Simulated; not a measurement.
Input and command of a calculation (plane waves; scalar-relativistic PAW potentials unless the input names others):

```yaml
crystal:
  lattice:
    - [4.9500695077, 0.0, 0.0]
    - [0.0, 5.2503588435, 0.0]
    - [0.0, 0.0, 4.9500695077]
  atoms:
    - { symbol: Sr, position: [0.0, 0.0, 0.0] }
    - { symbol: Pb, position: [0.0, 0.5, 0.5] }
    - { symbol: Pb, position: [0.5, 0.0, 0.5] }
    - { symbol: Pb, position: [0.5, 0.5, 0.0] }
basis:
  ecutwfc: 420
kpoints:
  mp_grid: { grid: [8, 8, 8] }
hamiltonian:
  xc: pbe
scf:
  occupations: { method: gaussian, width: 0.1 }
  eigensolver: { kind: davidson }
  lower_state_search: "off"
output:
  forces: true
  eigenvalues: true
  stress: true
```

```bash
dft run input.yaml --threads 1 --pin off --max-ram 1331MiB --backend cpu --events-out ev --progress --plain --runs-dir out
```

Abridged log:
```
Basis set: ecut = 420 eV, 2493 PW (Γ), exchange–correlation on 72×72×72 points (8 copies of the dense FFT grid, shifted against one another)
Bands: 32, of which v1, the nominal top of the filled ones, is band 26 counted from 1 (25 counted from 0)
Symmetry: 16 space group operations
k-points: 75 of 512
SCF iter   1: F=—  HF=-39264.861630 eV  |F-HF|=—  |Δ(HF+E_count)|=         —  Δρ=1.07e-3  dr2=3.92e-3  ethr=1.77e-3  ⟨swp⟩=13.7  Hψ=11415  notcnv=8
SCF iter   2: F=—  HF=-39264.862836 eV  |F-HF|=—  |Δ(HF+E_count)|=   1.21e-3  Δρ=6.76e-4  dr2=1.62e-3  ethr=7.53e-6  ⟨swp⟩=6.4  Hψ=7221  notcnv=0  defer=55
SCF iter   3: F=—  HF=-39264.862611 eV  |F-HF|=—  |Δ(HF+E_count)|=   2.25e-4  Δρ=1.74e-4  dr2=1.31e-4  ethr=2.98e-7  ⟨swp⟩=5.1  Hψ=10378  notcnv=0  defer=14
SCF iter   4: F=—  HF=-39264.862569 eV  |F-HF|=—  |Δ(HF+E_count)|=   4.20e-5  Δρ=7.41e-5  dr2=8.05e-6  ethr=2.51e-7  ⟨swp⟩=5.2  Hψ=5193  notcnv=0  defer=14
SCF iter   5: F=—  HF=-39264.862571 eV  |F-HF|=—  |Δ(HF+E_count)|=   1.40e-6  Δρ=1.64e-5  dr2=4.92e-7  ethr=1.55e-8  ⟨swp⟩=5.5  Hψ=5823  notcnv=0  defer=8
SCF iter   6: F=-39264.862571 eV  HF=-39264.862571 eV  |F-HF|=5.44e-9  |Δ(HF+E_count)|=   5.44e-8  Δρ=3.88e-6  dr2=2.78e-8  ethr=9.46e-10  ⟨swp⟩=5.0  Hψ=5613  notcnv=0  defer=6
the search or the solves at the SCF's close seem to have found levels that the self-consistency loop had missed (the run counts 5). By its estimate they hold under 1e-12 electrons; where the run keeps them, the occupations were computed again with them
SCF 1 converged in 6 iterations: F = -39264.862571 eV  dr2 = 2.78e-8
  Residual-converged pass: ⟨swp⟩=4.4  Hψ=6838  notcnv=0  max |occ|·‖R‖ = 6.6e-6 eV (tolerance 6.7e-6 eV) dr2=3.33e-8  dr2_onsite=2.51e-9  max |Δocc| = 1.7e-8
SCF converged after 6 iterations
Free energy (F): -39264.862571 eV
Harris-Foulkes:  -39264.862571 eV  (|F-HF|=5.44e-9)
Internal energy: -39264.853691 eV  (E = F + TS)
E sigma→0 (E₀):  -39264.858131 eV
Entropy (-TS):   -0.008879 eV (-2.220 meV/atom)
Fermi energy:    9.927310 eV
--- Forces (eV/Å), atoms counted from 1 ---
  atom   1  Sr     0.00000000     0.00000000     0.00000000
  atom   2  Pb     0.00000000     0.00000000     0.00000000
  atom   3  Pb     0.00000000     0.00000000     0.00000000
  atom   4  Pb     0.00000000     0.00000000     0.00000000
--- Stress (GPa, compression-positive) ---
        0.807541       0.000000       0.000000
        0.000000      -1.055557       0.000000
        0.000000       0.000000       0.807541
  P = ⅓ Tr σ = 0.1865 GPa (1.865 kbar)
```

Apart from outputs and empty bands, the input differs from a reference run on usual settings in scf.eigensolver.kind: not typed → "davidson"; scf.lower_state_search: not typed → "off". The reference, at the same geometry (not necessarily relaxed), gave pressure 0.19 GPa, largest force 0.000 eV/Å, no gap on the mesh. This run converged in 6 SCF iterations (reference: 7) with an energy at zero smearing within 0.01 meV/atom of the reference's, pressure 0.19 GPa, largest force 0.000 eV/Å, no gap on the mesh.

It took 45 s on 1 thread of Arm Neoverse N1, on a shared host, peak memory 0.46 GiB.